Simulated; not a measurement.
SnO: the effect of functional

Crystal: SnO.

```
Sn O
1.0
     3.88849    0.00000    0.00000
     0.00000    3.88849    0.00000
     0.00000    0.00000    4.98276
Sn O
2 2
Direct
  0.50000 0.00000 0.76463
  0.00000 0.50000 0.23537
  0.00000 0.00000 0.00000
  0.50000 0.50000 0.00000
```

The cell is a database's computed one.

The cell isn't the ideal one: volume scaled by 1.06.

Alike in all runs:

```yaml
Program: an electronic-structure code
Task: single point
Potentials_or_basis: all-electron LAPW, scalar-relativistic
Cutoff: 305 eV (chosen from the basis error)
Basis_error_allowed: 0.002 eV/atom
k_mesh: 7 × 7 × 6
Occupations: fermi-dirac, width 0.05 eV
Spin: no spin polarisation
```

| functional | gap on the mesh (eV) | pressure (GPa) | largest force (eV/Å) |
| --- | --- | --- | --- |
| LDA | 0.64 | -7.8 | 0.95 |
| PBEsol | ? | ? | ? |
| r2SCAN | 0.73 | -5.4 | 0.88 |

Problem. What does the run with functional PBEsol give?

Solution. gap on the mesh 0.55 eV; pressure -5.3 GPa; largest force 0.67 eV/Å.

Caveats: spin-orbit coupling is left out, which moves the levels of the heavy elements; an odd mesh through Γ misses points on the zone boundary, where band edges often lie.

Wall-clock times with 4 atoms in the input: LDA single point, 16 s; PBEsol single point, 17 s; r2SCAN single point, 19 s. They ran on 2 threads of Arm Neoverse V2. The times give a sense of scale, and aren't a controlled comparison. The hosts were shared, so the times are rough. The program was a development build.
